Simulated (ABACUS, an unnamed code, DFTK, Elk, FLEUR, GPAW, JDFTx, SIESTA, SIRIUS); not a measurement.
# One calculation of SiRu, 10 ways

```
CELL_PARAMETERS angstrom
2.91612 0.00000 0.00000
0.00000 2.91612 0.00000
0.00000 0.00000 2.91612
ATOMIC_POSITIONS crystal
Ru 0.00000 0.00000 0.00000
Si 0.50000 0.50000 0.50000
```

The cell comes from a database or a generator and needn't be the stable form of this composition.

Alike in all runs: task equation of state; functional PBEsol; k mesh 9 × 9 × 9; occupations fermi-dirac, width 0.05 eV; no spin polarisation; no spin-orbit coupling.

| program and potentials | plane-wave cutoff (eV) | notes | equilibrium volume (Å³/atom) | bulk modulus (GPa) |
| --- | --- | --- | --- | --- |
| GPAW, PAW data sets generated for this functional | 600 | - | 12.40 | 276.4 |
| SIRIUS, all-electron FP-LAPW, apw+lo standard | - | - | 12.33 | 279.6 |
| ABACUS, PseudoDojo NC SR 0.4.1 PBEsol standard, plane waves | 1143 | - | 12.34 | 278.3 |
| DFTK, PseudoDojo SR PBEsol 0.4.1 standard (PBEsol) | 1143 | - | 12.34 | 278.3 |
| SIRIUS, PseudoDojo 0.4.1 PBEsol standard (scalar relativistic) | 1152 | - | 12.34 | 278.3 |
| unnamed code, all-electron LAPW, scalar-relativistic | - | - | 12.33 | 278.5 |
| Elk, all-electron APW+lo, large basis | - | - | 12.34 | 278.6 |
| JDFTx, PseudoDojo-SR-PBEsol-0.4.1-standard with smoothed tails | 1143 | - | 12.34 | 278.3 |
| SIESTA, files PseudoDojo sr-pbesol-0.4.1-standard, DZP (energy shift 0.003 Ry; two zetas on semicore shells) | - | atomic basis | 12.46 | 270.9 |
| FLEUR, all-electron, FLAPW | - | - | 12.34 | 278.6 |

The equilibrium volume spans 12.33 (SIRIUS, all-electron FP-LAPW, apw+lo standard) to 12.46 Å³/atom (SIESTA, files PseudoDojo sr-pbesol-0.4.1-standard, DZP (energy shift 0.003 Ry; two zetas on semicore shells)), with all-electron results at 12.33 to 12.34. The bulk modulus spans 270.9 (SIESTA, files PseudoDojo sr-pbesol-0.4.1-standard, DZP (energy shift 0.003 Ry; two zetas on semicore shells)) to 279.6 GPa (SIRIUS, all-electron FP-LAPW, apw+lo standard), with all-electron results at 278.5 to 279.6. Rows in atomic bases carry the error of their basis and grid, which can be large.

The functional is the same throughout but for its coding, so the spread measures potentials, basis and numerics; runs on potential files found faulty are left out.

Wall-clock times with 2 atoms in the input, where recorded: PBEsol equation of state in the unnamed code, 27 s on one thread. The hosts were shared, and the unnamed code was a development build.
